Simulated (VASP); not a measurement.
Runs of VASP 6.6.1 on MgSe. It takes space group F-43m (No. 216, cubic). The conventional cell has a = 5.938 Å, b = 5.938 Å, c = 5.938 Å, α = 90.00°, β = 90.00°, γ = 90.00°. Se (site symmetry -43m) has 4 Mg at 2.57 Å as nearest neighbours. Mg (site symmetry -43m) has 4 Se at 2.57 Å as nearest neighbours. The cell comes from a database or a generator and needn't be the stable form of this composition.

```tsv
task	level	cell	k mesh	cutoff (eV)	smearing	grid for exact exchange (PRECFOCK)	exchange at q = 0	ions in elastic constants	mesh quality	gap on the mesh (eV)	pressure (GPa)	relaxed volume (Å³/atom)
single point	PBE	grid = ENCUT=900 k=8x8x8 ISMEAR=0 SIGMA=0.02 PREC=Accurate EDIFF=1e-08 LREAL=False ADDGRID=False LASPH=True; atoms moved at random, drawn with an rms of 0.1 Å	8 × 8 × 8	900	gaussian 0.02 eV	-	-	-	not flagged	2.58	1.4	-
relaxation of cell and atoms	r2SCAN50	relaxed	4 × 4 × 4	600	gaussian 0.05 eV	Fast	truncated	-	coarse	6.24	0.0	25.60
relaxation of cell and atoms	revTPSS	relaxed	8 × 8 × 8	600	gaussian 0.05 eV	-	-	-	not flagged	(a)	0.0	26.55
relaxation of cell and atoms	r2SCAN+rVV10	relaxed	8 × 8 × 8	600	gaussian 0.05 eV	-	-	-	not flagged	(b)	0.0	25.96
```

Alike in all rows: potentials or basis VASP PAW PBE potentials, release 64 (Se, Mg); no spin polarisation.

Problem. Fill in the values left out.

Solution. (a) 2.88; (b) 3.31.

Caveats: some runs use coarse meshes; the PAW data sets were made with another functional, which shifts forces and pressure a little (some runs).

A k mesh can miss the band edges, and the runs leave out spin-orbit coupling on Se.

Timing: 4 timed runs behind this (inputs of 2 atoms) took 93 s to 3.3 min of wall time each, on one MPI rank of Intel Xeon 6975P-C (Granite Rapids). Among them: revTPSS cell relaxation, 93 s; PBE single point, 1.9 min; r2SCAN50 cell relaxation, 2.6 min. Launch command: `mpirun -np 1 vasp_std > vasp.out`. The times give a sense of scale, and aren't a controlled comparison. The hosts were shared with other jobs, which can slow a run.
